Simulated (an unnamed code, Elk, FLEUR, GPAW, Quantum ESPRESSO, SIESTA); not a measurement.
NaI: programs and potentials compared

```
I Na
1.0
     0.00000    3.23640    3.23640
     3.23640    0.00000    3.23640
     3.23640    3.23640    0.00000
I Na
1 1
Direct
  0.50000 0.50000 0.50000
  0.00000 0.00000 0.00000
```

Alike in all runs: task band structure; functional PBEsol; k mesh 7 × 7 × 7; occupations fermi-dirac, width 0.05 eV; no spin polarisation; no spin-orbit coupling. Pressure is positive in compression and, in plane waves, holds the error of the finite cutoff, which the unnamed code's Pulay term estimates and takes out. Gaps are the smaller of the mesh's and the band path's.

```json
{"program and potentials": "GPAW, PAW data sets generated for this functional", "plane-wave cutoff (eV)": "800", "notes": "7 valence electrons an atom on average", "band gap (eV)": "3.52", "pressure (GPa)": "-0.49"}
{"program and potentials": "Elk, all-electron APW+lo", "plane-wave cutoff (eV)": "-", "notes": "-", "band gap (eV)": "3.51", "pressure (GPa)": "-"}
{"program and potentials": "FLEUR, all-electron, FLAPW", "plane-wave cutoff (eV)": "-", "notes": "-", "band gap (eV)": "3.51", "pressure (GPa)": "-"}
{"program and potentials": "SIESTA, files PseudoDojo sr-pbesol-0.4.1-standard, DZP (energy shift 0.003 Ry; two zetas on semicore shells)", "plane-wave cutoff (eV)": "-", "notes": "atomic basis; 8 valence electrons an atom on average", "band gap (eV)": "3.64", "pressure (GPa)": "-0.35"}
{"program and potentials": "unnamed code, PAW datasets made for the crystal", "plane-wave cutoff (eV)": "260", "notes": "13 valence electrons an atom on average", "band gap (eV)": "3.51", "pressure (GPa)": "-0.51"}
{"program and potentials": "Quantum ESPRESSO, PseudoDojo 0.4.1 SR PBEsol standard", "plane-wave cutoff (eV)": "1197", "notes": "8 valence electrons an atom on average", "band gap (eV)": "3.51", "pressure (GPa)": "-0.52"}
{"program and potentials": "unnamed code, all-electron LAPW, scalar-relativistic", "plane-wave cutoff (eV)": "-", "notes": "-", "band gap (eV)": "3.51", "pressure (GPa)": "-0.50"}
```

The band gap spans 3.51 (Elk, all-electron APW+lo) to 3.64 eV (SIESTA, files PseudoDojo sr-pbesol-0.4.1-standard, DZP (energy shift 0.003 Ry; two zetas on semicore shells)), with all-electron results at 3.51. The pressure spans -0.52 (Quantum ESPRESSO, PseudoDojo 0.4.1 SR PBEsol standard) to -0.35 GPa (SIESTA, files PseudoDojo sr-pbesol-0.4.1-standard, DZP (energy shift 0.003 Ry; two zetas on semicore shells)), with all-electron results at -0.50. Spin-orbit coupling, left out here, moves the band edges of heavy atoms. Rows in atomic bases carry the error of their basis and grid, which can be large.

Differences between rows come from potentials, basis sets and numerical settings, since the functional is the same but for its coding. Runs on potential files found faulty are left out.

Wall times with 2 atoms in the input: PBEsol band structure in the unnamed code (2 runs), 6.7 to 12 s each on one thread. They ran on various Arm Neoverse and Intel Xeon processors. The times give a sense of scale. The hosts were shared, and the unnamed code was a development build. Quantum ESPRESSO was version 7.5.
